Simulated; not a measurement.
BaCuGe: enthalpy against pressure

BaCuGe, P-6m2, a = 4.281 Å, c = 4.995 Å. The structure is a Materials Project entry; whether it is the stable form wasn't checked. The program: PBE, PAW, 420 eV, Γ-centred 12×12×8 mesh on 3 atoms, Gaussian smearing 0.10 eV; no spin polarisation. Cell and atoms are relaxed at each pressure, and no other structure is tried, so the rows at high pressure may lie past a change of phase. y is the enthalpy over the state at zero pressure; there V0 = 26.430 Å³/atom. The pressures are the targets, met within 0.05 GPa.

| P (GPa) | y (eV/atom) |
| --- | --- |
| -3.0 | -0.5138 |
| 0.0 | 0.0000 |
| 3.0 | 0.4804 |
| 8.0 | 1.2292 |
| 15.0 | ? |
| 30.0 | 4.0798 |
| 60.0 | 6.9770 |

Question: Fit y = c1 P + c2 P² + c3 P³ to the other rows, say what c1 and c2 mean, and predict the missing value.

Answer: Least squares on the rows shown. y = 0.16295 P − 0.0010229 P² + 4.0872×10⁻⁶ P³. Since dH/dP = V, c1 is V0: 0.16295 eV/GPa × 160.2 = 26.105 Å³ against 26.430; c2 = −V0/(2B0) gives B0 = 80 GPa, where a Birch–Murnaghan fit to the volumes of the same runs (not shown) gives 45 GPa: a cubic over this range folds the higher terms into c2. At P = 15.0 the fit asked for gives 2.2279 eV/atom. The run gave 2.2003 eV/atom, so the fit is 0.0276 eV/atom too high, 0.37 % of the span of the series, against an rms of 0.0086 eV/atom on the fitted rows. With a term in P⁴ added, a fit to the same known rows predicts 2.1918 eV/atom, so most of the miss is curvature that the known rows already hold. Also, this row ran on the mesh 12×12×10, its neighbour on 12×12×8, which can shift it a little.

The mesh isn't the same in all rows (12×12×8, 12×12×10).

Timing: 7 of the runs behind this (inputs of 3 atoms) took 20 to 88 s of wall time each (median 33 s), on one thread (processor not recorded). Among them: PBE cell relaxation, 77 s. The program was a development build.
